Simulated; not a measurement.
**NiO2: the effect of fixed moment**

The system is NiO2.

```
CELL_PARAMETERS angstrom
2.79878 0.00000 0.00000
-1.39939 2.42382 0.00000
0.00000 0.00000 4.61827
ATOMIC_POSITIONS crystal
Ni 0.00000 0.00000 0.50000
O 0.33333 0.66667 0.29396
O 0.66667 0.33333 0.70604
```

The cell comes from a database or a generator and needn't be the stable form of this composition.

Alike in all runs:

| Property | Result |
| --- | --- |
| Program | unnamed code |
| Task | single point |
| Functional | PBE |
| Potentials or basis | built-in PAW |
| Cutoff | 420 eV (not typed: the program's choice for these potentials) |
| k mesh | 9 × 9 × 5 |
| Occupations | fermi-dirac, width 0.05 eV |

```tsv
fixed moment	spin	starting moments	energy over the lowest run (meV/atom)	pressure (GPa)	largest force (eV/Å)
0	collinear spin, program default start	-	0.0	2.9	0.04
0.2	collinear spin, ferromagnetic start	[0.2, 0.0, 0.0] μB	38.0	3.6	0.01
0.5	collinear spin, ferromagnetic start	[0.5, 0.0, 0.0] μB	105.3	5.2	0.05
0.8	collinear spin, ferromagnetic start	[0.8, 0.0, 0.0] μB	?	?	?
1	collinear spin, ferromagnetic start	[1.0, 0.0, 0.0] μB	225.1	8.3	0.20
1.2	collinear spin, ferromagnetic start	[1.2, 0.0, 0.0] μB	272.7	9.7	0.26
1.5	collinear spin, ferromagnetic start	[1.5, 0.0, 0.0] μB	342.3	11.8	0.36
2	collinear spin, ferromagnetic start	[2.0, 0.0, 0.0] μB	452.9	15.5	0.51
```

**Question.** What does the run with fixed moment 0.8 give?

**Answer.** Energy over the lowest run 177.0 meV/atom; pressure 7.0 GPa; largest force 0.13 eV/Å.

Worked out: A parabola through the other rows of the energy over the lowest run, of slope 229 meV/atom per unit of fixed moment there, gives 178.7 meV/atom, against the run's 177.0. A parabola through the other rows of the pressure, of slope 6.07 GPa per unit of fixed moment there, gives 7.1 GPa, against the run's 7.0. A parabola through the other rows of the largest force, of slope 0.229 eV/Å per unit of fixed moment there, gives 0.14 eV/Å, against the run's 0.13.

Caveats: the total moment is fixed, so each spin has its own Fermi level; the thresholds are loose for stress; a cell with one magnetic atom can't hold antiferromagnetic order, which such compounds often take (some runs).

Timing: 8 timed runs behind this (PBE single point; inputs of 3 atoms) took 1.1 to 2.5 s of wall time each (median 2.2 s), on 2 threads of Intel Xeon 6975P-C (Granite Rapids). Launch command: `dft run input.yaml --threads 2 --pin off --max-ram 5632MiB --backend cpu --events-out ev --progress --plain --runs-dir out`. The hosts were shared with other jobs. The program was a development build.
